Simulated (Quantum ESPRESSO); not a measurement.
The system is Ti2O.

```xyz
3
Lattice="2.9194 0.0000 0.0000 -1.4597 2.5283 0.0000 0.0000 0.0000 4.7130" Properties=species:S:1:pos:R:3 pbc="T T T"
Ti    0.0000    1.6855    3.3993
Ti    1.4597    0.8428    1.3137
O     0.0000    0.0000    0.0000
```

| Item | Value |
| --- | --- |
| Program | Quantum ESPRESSO 7.5 |
| Task | single point |
| Functional | PBE |
| Potentials or basis | SSSP 1.3 efficiency PBE |
| Cutoff | 748 eV |
| Density cutoff | 5987 eV |
| k mesh | 10 × 10 × 6 |
| Occupations | fermi-dirac, width 0.05 eV |
| Spin | no spin polarisation |

On this cell: pressure 11.8 GPa; largest force 1.112 eV/Å; band gap on the k mesh none (metal or under the smearing width).

The same run follows on a disturbed copy (atoms moved at random, drawn with an rms of 0.05 Å):

```
Ti O
1.0
     2.91940    0.00000    0.00000
    -1.45970    2.52827    0.00000
     0.00000    0.00000    4.71300
Ti O
2 1
Cartesian
  0.0328 1.6730 3.4365
  1.4610 0.8678 1.3371
  0.0205 0.0285 0.0058
```

Task: What does the disturbed cell give?

Result: The energy (extrapolated to zero smearing) moves by -1.4 meV/atom; pressure 11.9 GPa; largest force 1.117 eV/Å; band gap on the k mesh none (metal or under the smearing width).

Forces on the atoms (eV/Å):
```
Ti  -0.079  0.213  0.778
Ti   0.109 -0.005 -1.112
O   -0.030 -0.208  0.334
```

Stress tensor (GPa, compression positive):
```
10.35 -0.31  0.09
-0.31  9.92 -0.31
 0.09 -0.31 15.51
```

Caveats: semilocal functionals often make such compounds metallic where correlation or magnetic order opens a gap, which also shifts bond lengths; forces of over 1 eV/Å show positions far from the minimum, so gaps and moduli don't describe the material at rest (some runs).

Cost: of two timed runs behind this (PBE single point; inputs of 3 atoms), the shorter took 28 s of wall time and the longer 1.8 min, on one thread of Intel Xeon 6975P-C (Granite Rapids). Launch command: `OMP_NUM_THREADS=1 pw.x -in pw.in > pw.out`. The hosts were shared with other jobs, which can slow a run.
